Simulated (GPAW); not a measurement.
Runs of GPAW 26.7.0 on InAs. It takes space group F-43m (No. 216, cubic). Conventional cell: a = 6.036 Å, b = 6.036 Å, c = 6.036 Å, α = 90.00°, β = 90.00°, γ = 90.00°. Around In (site symmetry -43m) lie 4 As at 2.61 Å. As (site symmetry -43m) has 4 In at 2.61 Å as nearest neighbours. 

| task | level | potentials or basis | spin | cell | k mesh | cutoff (eV) | maxiter | optimizer | fmax | max steps | convergence | gap on the mesh (eV) | pressure (GPa) | relaxed volume (Å³/atom) |
| --- | --- | --- | --- | --- | --- | --- | --- | --- | --- | --- | --- | --- | --- | --- |
| relaxation of cell and atoms | PBEsol | PAW data sets generated in the run's folder for this functional, pw | off | relaxed | 8 × 8 × 8 | 600 | 150 | LBFGS | 0.02 eV/Å | 40 | density=1e-05 forces=0.0001 | none | 0.0 | 28.08 |
| band structure | LDA | the program's PAW data sets (release 1.2.1) made for this functional, pw | off | as given | 8 × 8 × 8 | 600 | 150 | - | - | - | - | - | -0.5 | - |
| single point | PBEsol | PAW data sets generated in the run's folder for this functional, pw | off | as given | 6 × 6 × 6 | 450 | 80 | - | - | - | - | none | (b) | - |
| relaxation of cell and atoms | LDA | the program's PAW data sets (release 1.2.1) made for this functional, pw | off | relaxed | 8 × 8 × 8 | 600 | 150 | BFGS | 0.02 eV/Å | 40 | density=1e-05 forces=0.0001 | none | 0.0 | 27.25 |
| relaxation of cell and atoms | revPBE | the program's PAW data sets (release 1.2.1) made for this functional, pw | off | relaxed | 8 × 8 × 8 | 600 | 150 | BFGS | 0.02 eV/Å | 60 | density=1e-05 forces=0.0001 | none | 0.0 | 30.15 |
| band structure | PBEsol | PAW data sets generated in the run's folder for this functional, pw | SOC, no magnetisation | as given | 6 × 6 × 6 | 600 | 150 | - | - | - | - | - | 1.4 | - |
| band structure | PBEsol | PAW data sets generated in the run's folder for this functional, pw | off | as given | 8 × 8 × 8 | 600 | 150 | - | - | - | - | - | 1.3 | - |
| band structure | BLYP | PAW data sets generated in the run's folder for this functional, pw | off | as given | 8 × 8 × 8 | 600 | 150 | - | - | - | - | - | (a) | - |
| relaxation of cell and atoms | RPBE | the program's PAW data sets (release 1.2.1) made for this functional, pw | off | relaxed to 1 GPa | 8 × 8 × 8 | 600 | 150 | FIRE | 0.05 eV/Å | 100 | density=1e-05 forces=0.0001 | none | 0.9 | - |
| band structure | revPBE | the program's PAW data sets (release 1.2.1) made for this functional, pw | off | as given | 8 × 8 × 8 | 600 | 150 | - | - | - | - | - | (c) | - |
| band structure | RPBE | the program's PAW data sets (release 1.2.1) made for this functional, pw | off | as given | 8 × 8 × 8 | 600 | 150 | - | - | - | - | - | 5.8 | - |

Alike in all rows: smearing fermi-dirac 0.05 eV.

**Question.** Fill in the values left out.

**Answer.** (a) 7.2; (b) 0.4; (c) 5.3.

Caveats: this crystal is a semiconductor, whose small gap the functional closes, so the metal is an error of the method; spin-orbit coupling is left out, which moves the levels of the heavy elements (some runs); the real-space grid changes only in steps as the cell moves (some runs); the cutoff is short for stress and forces, so pressures can be off by a GPa or more (some runs); spin-orbit coupling was added after a scalar SCF, so levels and gaps hold it while energy, forces, pressure and moments don't (some runs); this program's spin-orbit splittings come out too wide for heavy elements (some runs).

A k mesh can miss the band edges, and rows without SOC leave out spin-orbit coupling on As, In.

A gap of «none» marks a metal or a gap under the smearing width.

Runs at the PBE level aren't shown here.

Timing: 11 timed runs behind this (inputs of 2 atoms) took 7.9 s to 2.6 min of wall time each (median 45 s), on one thread of Arm Neoverse V1 or Intel Xeon Platinum 8488C (Sapphire Rapids). Among them: PBEsol single point, 7.9 s; RPBE band structure, 42 s; PBEsol band structure (2 runs), 39 to 52 s each; PBEsol cell relaxation, 45 s; revPBE band structure, 58 s; RPBE cell relaxation, 2.6 min. The times give a sense of scale, and aren't a controlled comparison. The hosts were shared with other jobs.
